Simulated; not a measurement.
A plane-wave DFT run (scalar-relativistic PAW potentials unless the input names others): input and command.

```yaml
crystal:
  lattice:
    - [2.0597441, 0.0, 0.0]
    - [0.0, 2.0597441, 0.0]
    - [0.0, 0.0, 2.0597441]
  atoms:
    - { symbol: Al, position: [0.0, 0.5, 0.5321142443] }
    - { symbol: Al, position: [0.5, 0.0, 0.5] }
    - { symbol: Al, position: [0.5, 0.5, 0.0] }
    - { symbol: Cu, position: [0.0, 0.0, 0.0] }
basis:
  ecutwfc: 420
kpoints:
  mp_grid: { grid: [12, 12, 12] }
hamiltonian:
  xc: pbesol
scf:
  occupations: { method: gaussian, width: 0.15 }
  max_iter: 75
output:
  forces: true
  eigenvalues: true
  stress: true
```

```bash
dft run input.yaml --threads 1 --pin off --max-ram 2560MiB --backend cpu --events-out ev --progress --plain --runs-dir out
```

Abridged log:
```
Basis set: ecut = 420 eV, 171 PW (Γ), exchange–correlation on 30×30×30 points (8 copies of the dense FFT grid, shifted against one another)
Bands: 18, of which v1, the nominal top of the filled ones, is band 14 counted from 1 (13 counted from 0)
Symmetry: 4 space group operations
k-points: 343 of 1728 (time reversal used)
SCF iter   1: F=—  HF=-7895.440727 eV  |F-HF|=—  |Δ(HF+E_count)|=         —  Δρ=1.01e0  dr2=4.60e1  ethr=1.77e-3  ⟨swp⟩=20.8  Hψ=82877  notcnv=0  defer=1
SCF iter   2: F=—  HF=-7899.603052 eV  |F-HF|=—  |Δ(HF+E_count)|=    4.16e0  Δρ=4.87e-1  dr2=1.03e1  ethr=1.77e-3  ⟨swp⟩=11.6  Hψ=45759  notcnv=0  defer=10
SCF iter   3: F=—  HF=-7896.958124 eV  |F-HF|=—  |Δ(HF+E_count)|=    2.64e0  Δρ=2.08e-1  dr2=1.77e0  ethr=1.77e-3  ⟨swp⟩=8.0  Hψ=31245  notcnv=0  defer=27
SCF iter   4: F=—  HF=-7896.510380 eV  |F-HF|=—  |Δ(HF+E_count)|=   4.48e-1  Δρ=2.07e-2  dr2=1.81e-2  ethr=1.77e-3  ⟨swp⟩=5.6  Hψ=22485  notcnv=0  defer=8
SCF iter   5: F=—  HF=-7896.533251 eV  |F-HF|=—  |Δ(HF+E_count)|=   2.29e-2  Δρ=6.90e-3  dr2=2.11e-3  ethr=6.47e-5  ⟨swp⟩=6.4  Hψ=18702  notcnv=0  defer=1
SCF iter   6: F=—  HF=-7896.534638 eV  |F-HF|=—  |Δ(HF+E_count)|=   1.39e-3  Δρ=3.46e-3  dr2=8.44e-4  ethr=7.55e-6  ⟨swp⟩=6.3  Hψ=19285  notcnv=0
SCF iter   7: F=—  HF=-7896.534307 eV  |F-HF|=—  |Δ(HF+E_count)|=   3.32e-4  Δρ=3.22e-4  dr2=4.52e-6  ethr=3.01e-6  ⟨swp⟩=4.4  Hψ=13874  notcnv=0
SCF iter   8: F=—  HF=-7896.534401 eV  |F-HF|=—  |Δ(HF+E_count)|=   9.41e-5  Δρ=1.41e-4  dr2=1.22e-6  ethr=1.61e-8  ⟨swp⟩=11.8  Hψ=32908  notcnv=22
SCF iter   9: F=-7896.534405 eV  HF=-7896.534405 eV  |F-HF|=5.73e-8  |Δ(HF+E_count)|=   4.10e-6  Δρ=3.60e-5  dr2=7.35e-8  ethr=3.57e-10  ⟨swp⟩=37.1  Hψ=126428  notcnv=0
Error: refused after 9 iterations: one_centre_occupation = 3.26e0 (threshold 2.00e0); read on the Al atom at site 2 (counted from 0), in its partial waves of l = 2. The loop had accepted its state. The figure is how many electrons the atom's PAW partial-wave expansion lays in one spin orbital inside its sphere. Of a state that the partial waves describe, at an atom whose sphere does not reach far into another's, it is at most what a level can hold: about one, and more with the corrected tetrahedra; the threshold leaves room over one. Most likely the run has filled a ghost state, a level that t ...
```

Question: The run was meant for a cell not far from equilibrium. What is wrong with this input?

Answer: The fault is a lattice far too small (lattice vectors times 0.529). Setting it back cures it. The SCF loop closed, but the program refused the state that it reached. A reference run of the cell with lattice vectors 3.8924 0.0000 0.0000; 0.0000 3.8924 0.0000; 0.0000 0.0000 3.8924 Å and the atoms in their places converged with pressure 0.34 GPa, largest force 0.597 eV/Å, no gap on the mesh.

Time: 9.7 s on 1 thread of AMD EPYC 9R45 96-Core Processor (Zen 5), with other jobs on the host, peak memory 0.4 GiB.